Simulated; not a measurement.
Set up this calculation, as the native input.

* Task: relaxation of cell and atoms
* Functional: PBEsol
* Potentials or basis: built-in PAW
* Cutoff: 420 eV (not typed: the program's choice for these potentials)
* k mesh: 8 × 8 × 8
* Occupations: fermi-dirac, width 0.05 eV
* Spin: collinear spin, ferromagnetic start
* Starting moments: [3.0, 3.0, 3.0, 0.0] μB
* Target pressure: 30 GPa
* Target pressure (GPa): 30

Crystal: AlFe3.

```
Fe Al
1.0
     0.00000    2.88714    2.88714
     2.88714    0.00000    2.88714
     2.88714    2.88714    0.00000
Fe Al
3 1
Direct
  0.75000 0.75000 0.75000
  0.25000 0.25000 0.25000
  0.50000 0.50000 0.50000
  0.00000 0.00000 0.00000
```

The cell comes from a database or a generator and needn't be the stable form of this composition.

These files were run (other wordings do the same):

input.yaml

```yaml
crystal:
  lattice:
    - [0.0, 2.8871421494, 2.8871421494]
    - [2.8871421494, 0.0, 2.8871421494]
    - [2.8871421494, 2.8871421494, 0.0]
  atoms:
    - { symbol: Fe, position: [0.75, 0.75, 0.75], spin: 3.0 }
    - { symbol: Fe, position: [0.25, 0.25, 0.25], spin: 3.0 }
    - { symbol: Fe, position: [0.5, 0.5, 0.5], spin: 3.0 }
    - { symbol: Al, position: [0.0, 0.0, 0.0] }
hamiltonian:
  xc: pbesol
  pseudopotentials: { kind: paw }
magnetization:
  spin_polarized: true
kpoints:
  mp_grid: { grid: [8, 8, 8] }
scf:
  occupations: { method: fermi_dirac, width: 0.05 }
output:
  forces: true
  stress: true
  eigenvalues: true
relax:
  f_tol: 0.01
  max_steps: 40
  cell: { stress_tol: 0.05, p_target: 30.0 }
```

Potentials or basis: built-in PAW.

Run with:

```sh
$ dft run input.yaml --threads 2 --pin off --max-ram 5632MiB --backend cpu --events-out ev --progress --plain --runs-dir out
```

It gave:

| Property | Result |
| --- | --- |
| Relaxed volume | 9.84 Å³/atom |
| Relaxed cell | a = 3.818 Å, b = 3.818 Å, c = 3.818 Å, α = 60.00°, β = 60.00°, γ = 60.00° |
| Space group after relaxing (to 0.05 Å) | Fm-3m (No. 225) |
| Energy change on relaxing (the enthalpy is what falls) | +100.5 meV/atom |
| Ionic steps | 6 |
| Pressure after relaxing | 30.0 GPa |
| Band gap on the k mesh | none (metal or under the smearing width) |
| Net moment | 3.02 μB per cell |
| Absolute moment | 3.22 μB per cell |
| Site moments | Fe +0.51, +2.05; Al -0.01 μB |

Caveat: the volume moved by over 15 %; the plane-wave basis is chosen anew once the cell has moved, so the energies of steps on either side of that aren't comparable; the PAW data sets come from PBE, with cores solved anew for the run's functional, which leaves a small shift of forces and pressure.

Wall time 29 s on 2 threads of Arm Neoverse V1, with other jobs on the host, peak memory 0.39 GiB.
